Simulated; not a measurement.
# In2Au: the effect of functional

Crystal: In2Au.

```
CELL_PARAMETERS angstrom
0.00000 3.18463 3.18463
3.18463 0.00000 3.18463
3.18463 3.18463 0.00000
ATOMIC_POSITIONS crystal
Au 0.00000 0.00000 0.00000
In 0.75000 0.75000 0.75000
In 0.25000 0.25000 0.25000
```

The cell isn't the ideal one: volume scaled by 0.94.

Alike in all runs:

```yaml
Program: an electronic-structure code
Task: single point
Potentials_or_basis: built-in PAW
k_mesh: 7 × 7 × 7
Occupations: fermi-dirac, width 0.05 eV
Spin: no spin polarisation
```

| functional | cutoff | pressure (GPa) |
| --- | --- | --- |
| LDA | 420 eV (not typed: the program's choice for these potentials) | 4.1 |
| PBEsol | 420 eV (not typed: the program's choice for these potentials) | 6.9 |
| r2SCAN | 500 eV (not typed: the program's choice for these potentials) | ? |

Q: What does the run with functional r2SCAN give?

A: Pressure 8.5 GPa.

Caveats: the PAW data sets come from PBE, with cores solved anew for the run's functional, which leaves a small shift of forces and pressure.

Runs at the PBE level aren't shown here.

Timing: 3 timed runs behind this (inputs of 3 atoms) took 0.87 to 2 s of wall time each, on 1 to 2 threads of Intel Xeon Platinum 8488C (Sapphire Rapids) or Intel Xeon at 2.3 GHz. The hosts were shared, so the times are rough. The program was a development build.
